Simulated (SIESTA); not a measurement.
The system is HgTe.

```
Hg Te
1.0
    -3.04560    3.04560    1.55941
     3.04560   -3.04560    1.55941
     3.04560    3.04560   -1.55941
Hg Te
1 1
Cartesian
  0.0000 3.0456 0.7797
  0.0000 0.0000 0.0000
```

Measurements of this composition are mostly on another form, of space group No. 216.

* Program: SIESTA 5.4.2
* Task: single point
* Functional: PBE
* Potentials or basis: PseudoDojo 0.4 standard (PBE files)
* Basis: DZP (energy shift 0.003 Ry; two zetas on semicore shells)
* Grid cutoff: 800 Ry
* Energy shift: 0.003 Ry
* k mesh: 10 × 10 × 10
* Occupations: fermi-dirac, width 0.05 eV
* Spin: no spin polarisation

On this cell: pressure -1.3 GPa; largest force under 0.003 eV/Å; band gap on the k mesh none (metal or under the smearing width).

The same run follows on a disturbed copy (atoms moved at random, drawn with an rms of 0.05 Å):

```
Hg Te
1.0
    -3.04560    3.04560    1.55941
     3.04560   -3.04560    1.55941
     3.04560    3.04560   -1.55941
Hg Te
1 1
Direct
  0.75864 0.25433 0.50430
  0.99505 0.99696 0.99825
```

Problem. What does the disturbed cell give?

Solution. The energy (extrapolated to zero smearing) moves by +0.7 meV/atom; pressure -1.2 GPa; largest force 0.061 eV/Å; band gap on the k mesh none (metal or under the smearing width).

Forces on the atoms (eV/Å):
```
Hg   0.002 -0.061 -0.003
Te  -0.001  0.061  0.003
```

Stress tensor (GPa, compression positive):
```
-3.56  0.00  0.00
 0.00 -3.52 -0.06
 0.00 -0.06  3.46
```

Caveats: short orbitals over semicore shells can move pressures by several GPa; the valence orbitals were made in a potential fitted to the semicore shell under them, which widens gaps by tenths of an eV or more; the basis of atomic orbitals isn't converged, which shifts pressures, moduli and gaps.

Time and hardware: of two timed runs behind this (PBE single point; inputs of 2 atoms), the shorter took 80 s of wall time and the longer 85 s, on one thread of Arm Neoverse V1. Launch command of the longer: `siesta HgTe.fdf > HgTe.out 2>&1`. The hosts were shared, so the times are rough.
